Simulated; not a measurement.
All numbers below come from DFT PBE, scalar-relativistic, plane waves, PAW, and for the lanthanide a 4f-in-core norm-conserving potential. All cells share a 660 eV cutoff and Γ-centred k meshes spaced at most about 0.3 Å⁻¹ (about 0.25 or finer for metals, 2π included). No spin polarisation.

Each guess is relaxed in cell and atoms at zero pressure, on a coarse mesh first where it starts far from rest and then on a converged one. The steps can't lower the symmetry of the start, but it can rise. Energies are static (0 K, no zero-point motion).

Two unrelaxed guesses for NdS2:

A.

```
Nd S
1.0
     4.48718    0.00000    0.00000
    -2.24359    3.88602    0.00000
     0.00000    0.00000    4.31925
Nd S
1 2
Direct
  0.00000 0.00000 0.00000
  0.33333 0.66667 0.50000
  0.66667 0.33333 0.50000
```

B.

```
Nd S
1.0
     3.50318    0.00000    0.00000
     0.00000    3.50318    0.00000
     0.00000    0.00000    4.24063
Nd S
1 2
Direct
  0.50000 0.50000 0.50000
  0.50000 0.00000 0.00000
  0.00000 0.50000 0.00000
```

Question: Do they relax into the same structure? If not, which is lower?

Answer: No. B ends lower, by 0.33 eV/atom. A: P6/mmm at 25.1 Å³/atom → P6/mmm at 21.1 Å³/atom; B: P4/mmm at 17.3 Å³/atom → P4/mmm at 25.1 Å³/atom. Counting S atoms around Nd (those within 1.25 times the shortest such distance or 1.15 times the sum of covalent radii, 1.27 where that leaves under three), the end of A has Nd 12 and the end of B has Nd 8. End of A. Conventional cell: a = 4.517 Å, c = 3.583 Å. Around Nd lie 12 S at 3.16 Å and 2 Nd at 3.58 Å; S is surrounded by 3 S at 2.61 Å and 6 Nd at 3.16 Å. End of B. Conventional cell: a = 4.478 Å, c = 3.762 Å. Around Nd lie 8 S at 2.92 Å; S has 4 Nd at 2.92 Å, 4 S at 3.17 Å and 2 S at 3.76 Å.

Ends held by symmetry can be saddle points. Neither end is the lowest form computed: that has space group P2_1/c (No. 14), is reached from a Materials Project cell and lies 0.37 eV/atom below the better end. In P4/mmm, P6/mmm an odd number of valence electrons (the lanthanide is held trivalent, its 4f shell in the core) allows no gap without spin; another valence of the lanthanide, a larger cell or a magnetic state could open one. Some types were kept out of the candidates beforehand, so the set may lack a known form.

The lanthanide is trivalent by construction, without f bands, f moments or other valences.
